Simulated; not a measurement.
# SrPd$_{2}$: input and output

input.yaml

```yaml
crystal:
  lattice:
    - [0.0, 3.942948, 3.942948]
    - [3.942948, 0.0, 3.942948]
    - [3.942948, 3.942948, 0.0]
  atoms:
    - { symbol: Sr, position: [0.0, 0.0, 0.0] }
    - { symbol: Sr, position: [0.25, 0.25, 0.25] }
    - { symbol: Pd, position: [0.625, 0.625, 0.625] }
    - { symbol: Pd, position: [0.125, 0.625, 0.625] }
    - { symbol: Pd, position: [0.625, 0.625, 0.125] }
    - { symbol: Pd, position: [0.625, 0.125, 0.625] }
  symmetry: { tolerance: 0.0003 }
kpoints:
  mp_grid: { grid: [8, 8, 8], shift: [0, 0, 0] }
  band_path:
    path:
      - [0.0, 0.0, 0.0]
      - [0.5, 0.0, 0.5]
      - [0.625, 0.25, 0.625]
      - [0.375, 0.375, 0.75]
      - [0.0, 0.0, 0.0]
      - [0.5, 0.5, 0.5]
      - [0.5, 0.25, 0.75]
      - [0.5, 0.0, 0.5]
    npoints: 8
magnetization:
  spin_polarized: false
scf:
  occupations: { method: fermi_dirac }
  lower_state_search: "off"
  max_iter: 200
hamiltonian:
  pseudopotentials: { kind: paw }
  xc: pbe
basis:
  ecutwfc: 420
  fft_grid_basis: typed
output:
  forces: true
  stress: true
  eigenvalues: true
  bader: true
  populations: true
  elf: true
  write_potential: true
  volumetric_format: npy
  dos:
    e_range: [-12, 8]
    de: 0.05
    projected: { site_lists: { Pd: [Pd], Sr: [Sr] } }
checkpoint:
  read: saved_state
```

The saved state is an earlier solution for the same cell, perhaps on another mesh. 

Excerpt of what it printed:

```
SCF iter   1: F=—  Δρ=2.49e-3  dr2=3.53e-3
SCF iter   2: F=—  Δρ=1.17e-3  dr2=6.91e-4
SCF iter   3: F=—  Δρ=2.24e-4  dr2=8.82e-5
SCF iter   4: F=—  Δρ=8.13e-5  dr2=1.96e-5
SCF iter   5: F=—  Δρ=1.51e-5  dr2=5.85e-7
SCF iter   6: F=-34983.7004 eV  Δρ=4.37e-6  dr2=3.57e-8
Free energy (F): -34983.7004 eV
Harris-Foulkes:  -34983.7004 eV  (|F-HF|=1.57e-8)
Internal energy: -34983.6098 eV  (E = F + TS)
E sigma→0 (E₀):  -34983.6551 eV
Entropy (-TS):   -0.0906 eV (-15.108 meV/atom)
Fermi energy:    14.4189 eV
--- Per-component energies (eV) ---
  E_band       = -998.0465
  E_kinetic    = 2555.3059
  E_local      = -11202.2005  (includes V_loc(G=0)·N_el)
  E_nonlocal   = 1271.0881
  E_hartree    = 4477.7612
  E_xc         = -1024.6570
  E_vxc        = -1174.7902  (∫ρ·V_xc dr)
  E_paw        = -20391.8283  (= ΣΔE_a)
  E_vpaw       = -1402.9842  (= ΣTr[D̂ρ^β])
  E_aug_tail   = 0.0008  (compensation charges beyond the density's cutoff)
  E_ewald      = -10669.0800
  E_smearing   = -0.0906  (= −TS)
--- Stress (GPa, compression-positive) ---
        1.4498       0.0000       0.0000
        0.0000       1.4498       0.0000
        0.0000       0.0000       1.4498
  P = ⅓ Tr σ = 1.4498 GPa (14.498 kbar)
```

Total energies depend on the potentials used, so only differences within one code and one set of settings carry meaning.

Origin: a database entry at a rescaled volume.

Time and hardware: the run behind this (6 atoms in its input) took 56 s of wall time on one thread (processor not recorded). The program was a development build.
